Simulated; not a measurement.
**ZnAg3: what symmetry allows forces and stress to be**

```xyz
4
Lattice="4.1499 -0.0991 -0.1617 -0.0991 4.1948 -0.0991 -0.1617 -0.0991 4.1499" Properties=species:S:1:pos:R:3 pbc="T T T"
Zn    0.0220    0.0000   -0.0220
Ag   -0.1923    1.9167    1.9001
Ag    1.9088   -0.0991    2.0794
Ag    2.1507    2.1790   -0.0684
```

Theory: DFT PBE, scalar-relativistic, plane waves, PAW.

Settings: cutoff 420 eV, Γ-centred mesh 10×10×10 on the computed 4-atom cell, Gaussian smearing of 0.10 eV; no spin polarisation.

This distorted cell has space group C2, with 2 operations.

Without a calculation: in which directions can each atom feel a force?

A force must be left unchanged by every operation that keeps its atom in place, so it lies in the space that those operations leave fixed. Atoms that the group maps onto each other feel forces of one size.
```
atom site symmetry operations at the site equivalent to atom allowed force (Cartesian)
 Zn1              2                       2                   1  along (0.71, 0.00, -0.71)
 Ag2              1                       1                   2              any direction
 Ag3              2                       2                   3  along (0.71, 0.00, -0.71)
 Ag4              1                       1                   2              any direction
```

That leaves 5 independent force components of 12, tied by 1 condition that the forces sum to zero, so 4 remain. A relaxation in this cell that keeps the symmetry moves the atoms in these directions alone.

And the stress tensor?

It must be invariant under the point group, which leaves 4 independent components: xx = zz, yz = xy.

Do the computed values obey this?

Yes. Forces (eV/Å):
```
Zn1  0.124  0.000 -0.124
Ag2  0.910  0.220  0.976
Ag3 -0.058  0.000  0.058
Ag4 -0.976 -0.220 -0.910
```

Stress (GPa, compression positive, xx yy zz yz xz xy): -0.94 -2.94 -0.94 0.77 3.85 0.77. The program imposes the same operations on density, forces and stress, so this confirms the analysis and is no independent test of the calculation.

The PBE single point behind this (4 atoms in its input) took 85 s of wall time on one thread (processor not recorded). The program was a development build.
